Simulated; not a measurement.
Crystal: ThS.

```
Th S
1.0
     0.00000    2.84100    2.84100
     2.84100    0.00000    2.84100
     2.84100    2.84100    0.00000
Th S
1 1
Direct
  0.00000 0.00000 0.00000
  0.50000 0.50000 0.50000
```

```yaml
Program: an electronic-structure code
Task: relaxation of cell and atoms
Functional: r2SCAN
Potentials_or_basis: built-in PAW
Cutoff: "500 eV (not typed: the program's choice for these potentials)"
k_mesh: 8 × 8 × 8
Occupations: fermi-dirac, width 0.05 eV
Spin: no spin polarisation
```

At the start: volume 22.93 Å³/atom.

Question: Where does the relaxation end?

Answer: It ends after 4 steps and the volume is 23.45 Å³/atom (+2.3 %); space group Fm-3m (No. 225, to 0.05 Å).

The path:
| step | energy change (eV) | largest force (eV/Å) | volume (Å³) |
| --- | --- | --- | --- |
| 1 | 0.0000 | 0.0000 | 45.86 |
| 2 | -0.0089 | 0.0000 | 47.00 |
| 3 | -0.0090 | 0.0000 | 46.91 |
| 4 | -0.0093 | 0.0000 | 46.91 |

Final structure:
```
Th S
1.0
     0.00000    2.86247    2.86247
     2.86247    0.00000    2.86247
     2.86247    2.86247    0.00000
Th S
1 1
Direct
  0.00000 0.00000 0.00000
  0.50000 0.50000 0.50000
```

Caveat: the magnetic or orbital state may not be the lowest; the plane-wave basis is chosen anew once the cell has moved, so the energies of steps on either side of that aren't comparable; the PAW data sets come from PBE, with cores solved anew for the run's functional, which leaves a small shift of forces and pressure.

Time and hardware: the r2SCAN cell relaxation behind this (2 atoms in its input) took 11 s (wall time) on 2 threads of Arm Neoverse V1, with a peak memory of 0.45 GiB. The command was `dft run input.yaml --threads 2 --pin off --max-ram 5632MiB --backend cpu --events-out ev --progress --plain --runs-dir out`. The host was shared with other jobs. The program was a development build.
